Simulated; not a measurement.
# TaTiAlC: energy from the work of forces and stress

```yaml
crystal:
  lattice:
    - [3.08782, 0.00000, 0.00000]
    - [-1.54391, 2.67413, 0.00000]
    - [0.00000, 0.00000, 13.83835]
  atoms:
    - { symbol: Ti, position: [0.66667, 0.33333, 0.91719] }
    - { symbol: Ti, position: [0.33333, 0.66667, 0.08281] }
    - { symbol: Ta, position: [0.33333, 0.66667, 0.40956] }
    - { symbol: Ta, position: [0.66667, 0.33333, 0.59044] }
    - { symbol: Al, position: [0.33333, 0.66667, 0.75440] }
    - { symbol: Al, position: [0.66667, 0.33333, 0.24560] }
    - { symbol: C, position: [0.00000, 0.00000, 0.50000] }
    - { symbol: C, position: [0.00000, 0.00000, 0.00000] }
```

All numbers below come from DFT PBE, scalar-relativistic, plane waves, PAW.

Settings: cutoff 420 eV, Γ-centred mesh 12×12×4 on the computed 8-atom cell, Gaussian smearing of 0.10 eV; no spin polarisation.

At the start the stress (GPa, compression positive, xx yy zz yz xz xy) is -0.88 -0.88 -0.01 0.00 0.00 0.00 and the forces (eV/Å) are Ti1 (0.00, 0.00, 0.10); Ti2 (0.00, 0.00, -0.10); Ta3 (0.00, 0.00, -0.18); Ta4 (0.00, 0.00, 0.18); Al5 (0.00, 0.00, -0.08); Al6 (0.00, 0.00, 0.08); C7 (0.00, 0.00, 0.00); C8 (0.00, 0.00, 0.00). Each variant moves atoms by u and then strains the cell by ε, so an atom ends at (r + u)(1 + ε); shears are tensor components, each standing twice in ε. The starting volume is 114.27 Å³.

Variant 1: strain (xx yy zz yz xz xy, %) 2.46 2.46 8.46 0.00 0.00 0.00, moves (Å) Ta3 (0.000, 0.000, -0.023); Ta4 (0.000, 0.000, 0.023); Al5 (0.000, 0.000, 0.055); Al6 (0.000, 0.000, -0.055). There the stress is -16.27 -16.27 -27.39 0.00 0.00 0.00 GPa and the forces (eV/Å) are Ti1 (0.00, 0.00, 1.52); Ti2 (0.00, 0.00, -1.52); Ta3 (0.00, 0.00, 1.61); Ta4 (0.00, 0.00, -1.61); Al5 (0.00, 0.00, -0.55); Al6 (0.00, 0.00, 0.55); C7 (0.00, 0.00, 0.00); C8 (0.00, 0.00, 0.00).

Variant 2: strain (xx yy zz yz xz xy, %) -1.15 -1.15 1.85 0.00 0.00 0.00, moves (Å) Ti1 (0.000, 0.000, -0.112); Ti2 (0.000, 0.000, 0.112); Ta3 (0.000, 0.000, 0.038); Ta4 (0.000, 0.000, -0.038); Al5 (0.000, 0.000, -0.021); Al6 (0.000, 0.000, 0.021). There the stress is 2.36 2.36 -5.80 0.00 0.00 0.00 GPa and the forces (eV/Å) are Ti1 (0.00, 0.00, 2.30); Ti2 (0.00, 0.00, -2.30); Ta3 (0.00, 0.00, -1.02); Ta4 (0.00, 0.00, 1.02); Al5 (0.00, 0.00, -0.45); Al6 (0.00, 0.00, 0.45); C7 (0.00, 0.00, 0.00); C8 (0.00, 0.00, 0.00).

Task: Estimate each change of free energy from forces and stresses by the trapezoid rule along the path (r + tu)(1 + tε), t from 0 to 1, and compare with the computed change.

Result: The derivative of the energy along the path is −F·u(1 + tε) for the atoms and −V σ(1 + tε)⁻¹ : ε for the cell, with F, σ and V taken at t (σ positive in compression; 1 eV/Å³ = 160.2 GPa). Averaging t = 0 and t = 1 gives, in meV per atom:
| variant | work on atoms | work on cell | sum | computed |
| --- | --- | --- | --- | --- |
| 1 | 9.2 | 150.0 | 159.2 | 173.2 |
| 2 | 38.5 | 6.2 | 44.7 | 46.6 |

The rule is exact for a quadratic energy surface and overshoots a term ct³ by c/2, so the difference between the last two columns measures the net anharmonic part along the path (terms of opposite sign can cancel, and the finite basis adds a little): 4 to 8 % here.

Spin–orbit coupling is left out, which can shift energies with elements as heavy as these.

Cost: 3 runs of about 2 core-minutes in all, on Intel Xeon Processor @ 2.50GHz (Skylake/Cascade Lake) (shared hosts).